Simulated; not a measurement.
**K: equation of state with PBEsol**

Crystal: K.

```
K
1.0
    -2.69756    2.69756    2.69756
     2.69756   -2.69756    2.69756
     2.69756    2.69756   -2.69756
K
1
Direct
  0.00000 0.00000 0.00000
```

```
Program             : unnamed code
Task                : equation of state
Functional          : PBEsol
Potentials or basis : built-in PAW
Cutoff              : 420 eV
Density cutoff      : 1680 eV
k mesh              : 7 × 7 × 7
Occupations         : fermi-dirac, width 0.05 eV
Spin                : no spin polarisation
```

* Equilibrium volume: 70.81 Å³/atom (rough: see the caveat)
* Bulk modulus: 3.7 GPa (rough)

Energy against volume, from the lowest point:
| volume (Å³/atom) | energy (meV/atom) |
| --- | --- |
| 73.807 | 0.00 |
| 75.378 | 1.72 |
| 76.948 | 4.03 |
| 78.519 | 6.88 |
| 80.089 | 10.21 |
| 81.659 | 13.98 |
| 83.230 | 18.15 |

All runs of the series together: 5.6 s on 2 threads of Arm Neoverse V1, on a shared host.

Caveat: the minimum lies near or beyond the end of the volumes run.
